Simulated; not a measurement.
## Y2In: levels along high-symmetry lines

```yaml
crystal:
  lattice:
    - [5.37000, 0.00000, 0.00000]
    - [-2.68500, 4.65056, 0.00000]
    - [0.00000, 0.00000, 6.79000]
  atoms:
    - { symbol: Y, position: [0.33333, 0.66667, 0.75000] }
    - { symbol: Y, position: [0.66667, 0.33333, 0.25000] }
    - { symbol: Y, position: [0.00000, 0.00000, 0.00000] }
    - { symbol: Y, position: [0.00000, 0.00000, 0.50000] }
    - { symbol: In, position: [0.33333, 0.66667, 0.25000] }
    - { symbol: In, position: [0.66667, 0.33333, 0.75000] }
```

Atom numbers follow the list: Y1, Y2, Y3, Y4, In5, In6.

The cell is COD entry 1539401, as deposited and not checked against the literature; nothing was relaxed.

No spin–orbit coupling, which matters for the heavy atoms here.

Theory: DFT, PBE, all-electron LAPW, scalar-relativistic.

Sampling and basis: a Γ-centred 7×7×5 k mesh, Fermi–Dirac smearing of 0.05 eV, basis error target 1 meV/atom, no spin polarisation.

Points in fractions of the reciprocal vectors of this cell: Γ (0, 0, 0), M (0.5, 0, 0), K (0.333, 0.333, 0), A (0, 0, 0.5), L (0.5, 0, 0.5), H (0.333, 0.333, 0.5). The path joins them by straight lines in the order Γ–M–K–Γ–A–L–H–A–L; legs that retrace an earlier one aren't tabulated. Energies are in eV from the Fermi level.

Q: Is there a gap?

A: none: bands cross the Fermi level, a metal.

Q: List the levels between -8 and 3 eV at the symmetry points.

A: 
Γ: -6.99, -5.01, -2.47, -1.96 (×2), -0.87, -0.73 (×2), -0.36 (×2), 0.01 (×2), 1.78, 2.15 (×2), 2.59, 2.65
M: -5.62, -5.39, -3.36, -1.60, -1.15, -1.11, -1.06, -0.83, -0.66, 0.17, 0.45, 0.77, 1.12, 1.25, 1.30, 1.54, 2.42, 2.55
K: -5.40 (×2), -3.02, -2.12 (×2), -0.99 (×2), -0.81, 0.11, 0.12, 0.53 (×2), 1.53 (×3), 1.77, 2.38 (×2), 2.58 (×2), 2.76
A: -6.14 (×2), -1.59 (×4), -1.35 (×2), 0.09 (×4), 1.03 (×2)
L: -5.26 (×2), -3.16 (×2), -1.17 (×2), -0.82 (×2), 0.09 (×2), 0.38 (×2), 1.17 (×2), 1.76 (×2), 2.58 (×2), 2.65 (×2)
H: -5.16 (×2), -2.72 (×2), -2.12 (×2), -0.89 (×2), 0.42 (×2), 0.52 (×2), 1.06 (×2), 1.73 (×2), 2.75 (×2), 2.96 (×2)

Cost: the run behind this (6 atoms in its input) took 29 s on 2 threads (processor not recorded). The program was a development build.
